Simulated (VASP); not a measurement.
Pa:

```xyz
1
Lattice="-1.9625 1.9625 1.6190 1.9625 -1.9625 1.6190 1.9625 1.9625 -1.6190" Properties=species:S:1:pos:R:3 pbc="T T T"
Pa    0.0000    0.0000    0.0000
```

```yaml
Program: VASP 6.6.1
Task: single point
Functional: PBE
Potentials_or_basis: VASP PAW PBE potentials, release 64 (Pa)
Cutoff: 520 eV
k_mesh: 11 × 11 × 11
Occupations: fermi-dirac, width 0.05 eV
Spin: no spin polarisation
```

On this cell: pressure -0.6 GPa; band gap on the k mesh none (metal or under the smearing width).

The same run follows on a disturbed copy (cell strained at random at fixed volume):

```
Pa
1.0
    -1.94881    1.89700    1.57386
     1.97805   -1.98037    1.71036
     1.94550    1.97706   -1.67492
Pa
1
Direct
  0.97013 0.96499 0.96842
```

Question: What changes?

Answer: The energy (extrapolated to zero smearing) moves by +23.7 meV/atom; pressure -0.4 GPa; band gap on the k mesh none (metal or under the smearing width).

Stress tensor (GPa, compression positive):
```
 1.98 -0.15 -1.34
-0.15  1.02  3.27
-1.34  3.27 -4.06
```

Caveats: spin-orbit coupling is left out, which moves the levels of the heavy elements.

Run times: of two timed runs behind this (PBE single point), the shorter took 16 s of wall time and the longer 80 s, on one MPI rank of Intel Xeon 6975P-C (Granite Rapids). Launch command: `mpirun -np 1 vasp_std > vasp.out`. The hosts were shared with other jobs.
